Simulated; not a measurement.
## Al2O3: moving O off its site

Al2O3, C2/c, a = 8.741 Å, b = 5.705 Å, c = 5.091 Å, β = 114.4°. This isn't the usual stable structure of the compound. The program: r2SCAN, PAW, 500 eV, Γ-centred 6×6×6 mesh on 10 atoms, Gaussian smearing 0.05 eV; no spin polarisation.

```xyz
10
Lattice="4.3706 -2.8526 0.0261 4.3706 2.8526 0.0261 -2.1301 0.0000 4.6236" Properties=species:S:1:pos:R:3 pbc="T T T"
Al    0.2089    0.5183    2.6888
Al    6.4021   -0.5183    1.9870
Al    1.2740   -0.5183    0.3770
Al    5.3371    0.5183    4.2987
O     1.7555    0.6239    1.6297
O     3.8380    2.6167    1.1820
O     5.9206    0.6239    0.7342
O     4.8556   -0.6239    3.0460
O     2.7730   -2.6167    3.4938
O     0.6904   -0.6239    3.9415
```

Atom 5 (O) moves by x along the unit vector (-0.513, 0.649, 0.562), with its periodic images; all else is held. y is the free energy of the cell over the start, F the force along the path summed over the moved atoms.

```
 x (Å) y (meV) F (eV/Å)
-0.200        ?         ?
-0.150    285.1      3.74
-0.100    128.1      2.53
 0.000      0.0      0.00
 0.050     33.3     -1.34
 0.100    135.3     -2.75
 0.150    309.3     -4.22
 0.200    558.9     -5.77
```

Problem. Fit y = c2 x² + c3 x³ + c4 x⁴ to the energies of the other rows, give the force constant, and predict energy and force of the missing row.

Solution. Least squares on the rows shown. y = 13145 x² + 3582.2 x³ + 2780.2 x⁴. The force constant is 2 c2 = 26.3 eV/Å² (for all images moving together, not for a lone atom). The force −dy/dx at the missing row is 4.92 eV/Å (computed 4.92). At x = -0.200 the fit asked for gives 501.6 meV. The run gave 501.7 meV, so the fit is 0.1 meV too low, a small miss on the scale of the series.

Cost: 8 runs of about 11 core-minutes in all, on Intel Xeon Platinum 8488C (Sapphire Rapids) (shared hosts).